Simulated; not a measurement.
Runs of the program on CrSBr. It takes space group Pmmn (No. 59, orthorhombic). The conventional cell has a = 3.540 Å, b = 4.755 Å, c = 8.394 Å, α = 90.00°, β = 90.00°, γ = 90.00°. Br (site symmetry mm2) is surrounded by 2 Cr at 2.51 Å. Around Cr (site symmetry mm2) lie 4 S at 2.39 to 2.42 Å and 2 Br at 2.51 Å. S (site symmetry mm2) has 4 Cr at 2.39 to 2.42 Å as nearest neighbours. The cell is a database's computed one.

```csv
task,level,cutoff (eV),basis error allowed,gap on the mesh (eV),pressure (GPa),moment (μB),V0 of scaled cells (Å³/atom),B0 (GPa),largest force (eV/Å)
equation of state,PBEsol,-,0.001 eV/atom,-,-,-,22.55,73,-
band structure,PBEsol,258,0.002 eV/atom,0.32,-2.9,6.00,-,-,0.34
single point,PBEsol,280,0.001 eV/atom,0.32,-2.9,6.00,-,-,0.34
band structure,LDA,258,0.002 eV/atom,0.16,-5.3,6.00,-,-,(a)
equation of state,PBEsol,-,0.002 eV/atom,-,-,-,22.55,73,-
```

Alike in all rows: potentials or basis all-electron LAPW, scalar-relativistic; spin collinear, ferromagnetic start; cell as given; k mesh 8 × 6 × 3; smearing fermi-dirac 0.05 eV.

Question: Estimate the missing entries.

Answer: (a) 0.50.

Caveats: only a ferromagnetic start was run, and an antiferromagnetic order may lie lower in energy (some runs); the cell was scaled at fixed shape and fractional positions, which overstates the stiffness of a crystal with free parameters, most of all of layers and chains (some runs); an odd mesh through Γ misses points on the zone boundary, where band edges often lie (some runs).

A k mesh can miss the band edges, and the runs leave out spin-orbit coupling on Br.

Not every run made on this cell is shown here.

Wall time of the runs with 6 atoms in the input: PBEsol single point, 75 s; LDA band structure, 96 s; PBEsol band structure, 1.8 min; PBEsol equation of state (2 runs), 7.1 to 24 min each. They ran on 4 threads of various AMD EPYC and Arm Neoverse processors. This isn't a like-for-like benchmark. The hosts were shared, so the times are rough. The program was a development build.
